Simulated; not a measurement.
Ca₃TlN: ab initio molecular dynamics

Method: DFT PBE, scalar-relativistic, plane waves, PAW. Cutoff 420 eV, shifted (0.5, 0.5, 0.5 steps) 2×2×2 k-points, Fermi–Dirac smearing of 0.052 eV. The mesh is coarse. Spin–orbit coupling is left out, which matters for the heavy elements here. No spin polarisation.

20 atoms, starting at 1.01 times the perfect crystal's volume (space group Pm-3m); Langevin thermostat at 600 K (friction 0.02 fs⁻¹), fixed cell; 89 steps of 2 fs. The run is short and not equilibrated. The crystal has no gap, and so coarse a mesh can leave errors of tens of meV/atom and of a GPa or more.

First frame:

```
Ca Tl N
1.0
    -4.96412    4.96412    4.96412
     4.96412   -4.96412    4.96412
     4.96412    4.96412   -4.96412
Ca Tl N
12 4 4
Direct
  0.75000 0.75000 0.50000
  0.25000 0.25000 0.50000
  0.25000 0.75000 0.00000
  0.75000 0.25000 0.00000
  0.25000 0.50000 0.25000
  0.75000 0.00000 0.25000
  0.75000 0.50000 0.75000
  0.25000 0.00000 0.75000
  0.50000 0.75000 0.75000
  0.00000 0.25000 0.75000
  0.00000 0.75000 0.25000
  0.50000 0.25000 0.25000
  0.00000 0.50000 0.50000
  0.50000 0.00000 0.50000
  0.50000 0.50000 0.00000
  0.00000 0.00000 0.00000
  0.50000 0.50000 0.50000
  0.00000 0.00000 0.50000
  0.00000 0.50000 0.00000
  0.50000 0.00000 0.00000
```

- Mean temperature over the second half: 541 K
- Mean pressure over the second half (kinetic part included): 0.8 GPa
- Mean potential energy above the perfect crystal (relaxed, at volume ratio 1; the free energy holds the electrons' entropy): 58 meV/atom
- Mean-square drift of Ca from first to last step (mean shift of all atoms removed): 0.02 Å²
- Mean-square drift of N from first to last step (mean shift of all atoms removed): 0.03 Å²
- Mean-square drift of Tl from first to last step (mean shift of all atoms removed): 0.07 Å²

Pair distribution functions g(r), second half of the run, up to half the cell's height:

| r (Å) | Ca-Ca | Ca-N | Ca-Tl |
| --- | --- | --- | --- |
| 2.15 | 0.0 | 0.0 | 0.0 |
| 2.25 | 0.0 | 3.4 | 0.0 |
| 2.35 | 0.0 | 6.5 | 0.0 |
| 2.45 | 0.0 | 8.8 | 0.0 |
| 2.55 | 0.0 | 7.6 | 0.0 |
| 2.65 | 0.0 | 3.6 | 0.0 |
| 2.75 | 0.0 | 1.4 | 0.0 |
| 2.85 | 0.0 | 0.2 | 0.0 |
| 2.95 | 0.0 | 0.2 | 0.0 |
| 3.05 | 0.0 | 0.0 | 0.5 |
| 3.15 | 0.3 | 0.0 | 1.4 |
| 3.25 | 0.5 | 0.0 | 1.6 |
| 3.35 | 3.3 | 0.0 | 5.3 |
| 3.45 | 6.4 | 0.0 | 6.9 |

Along the run (potential energy from its first value; pressure with the kinetic part):

```csv
t (fs),T (K),ΔE_pot (meV/atom),P (GPa)
0.0,570,0.0,-0.1
6.0,624,3.3,0.0
12.0,502,14.0,0.1
18.0,444,28.3,0.3
24.0,409,39.3,0.4
30.0,293,43.3,0.4
36.0,339,45.3,0.5
42.0,398,47.6,0.6
48.0,413,52.5,0.7
54.0,362,55.2,0.8
60.0,329,52.2,0.8
66.0,399,51.0,0.8
72.0,367,53.1,0.8
78.0,400,53.7,0.8
84.0,423,52.4,0.7
90.0,485,51.3,0.6
96.0,515,52.9,0.5
102.0,554,56.2,0.6
108.0,478,58.6,0.6
114.0,489,60.2,0.6
120.0,470,60.8,0.7
126.0,492,62.5,0.8
132.0,499,64.3,1.0
138.0,520,66.5,1.1
144.0,530,69.7,1.2
150.0,540,66.3,1.1
156.0,639,55.8,0.9
162.0,586,48.5,0.8
168.0,635,45.2,0.7
174.0,649,46.3,0.7
```

Cost: 1 run of about 39 core-minutes (earlier runs that led there not counted), on Arm Neoverse V1 (shared hosts).